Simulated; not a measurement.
AlPO4 — electrostatic potentials at the P nuclei

Cell: a Materials Project structure (computed, not necessarily an observed phase), taken as it stands.

Space group F-43m (No. 216); a = 13.7315 Å.

| site | Wyckoff | site symmetry | x | y | z |
| --- | --- | --- | --- | --- | --- |
| Al1 | 4a | -43m | 0.0000 | 0.0000 | 0.0000 |
| Al2 | 16e | .3m | 0.6360 | 0.3640 | 0.3640 |
| P6 | 16e | .3m | 0.3647 | 0.8647 | 0.3647 |
| P10 | 4b | -43m | 0.5000 | 0.5000 | 0.5000 |
| O11 | 48h | ..m | 0.3869 | 0.3869 | 0.7582 |
| O14 | 16e | .3m | 0.4279 | 0.9279 | 0.4279 |
| O25 | 16e | .3m | 0.5637 | 0.4363 | 0.4363 |

One atom of each set is listed; the run and its k-mesh use a cell of 30 atoms with edges of 9.71, 9.71, 9.71 Å.

The numbers come from a DFT calculation (r2SCAN, plane waves and PAW, scalar-relativistic, 500 eV cutoff, Γ-centred 3×3×3 k-points, Fermi–Dirac smearing 0.02 eV).

The potential at a nucleus is that of all electrons and the other nuclei. A higher potential binds the core electrons more strongly, so differences between sites of one element are the initial-state part of core-level shifts.

Problem. Rank the P sites by the potential at the nucleus, lowest first, and give each against the lowest.
A. P6: 4 O at 1.50–1.52 Å
B. P10: 4 O at 1.52 Å

Solution. A (0.00 V), B (0.29 V).

The run behind this (30 atoms in its input) took 45 s of wall time on one thread of Intel Xeon 6975P-C (Granite Rapids). The command was `dft run input.yaml --threads 1 --pin off --max-ram 2560MiB --backend cpu --events-out ev --progress --plain --runs-dir out`. The host was shared with other jobs. The program was a development build.
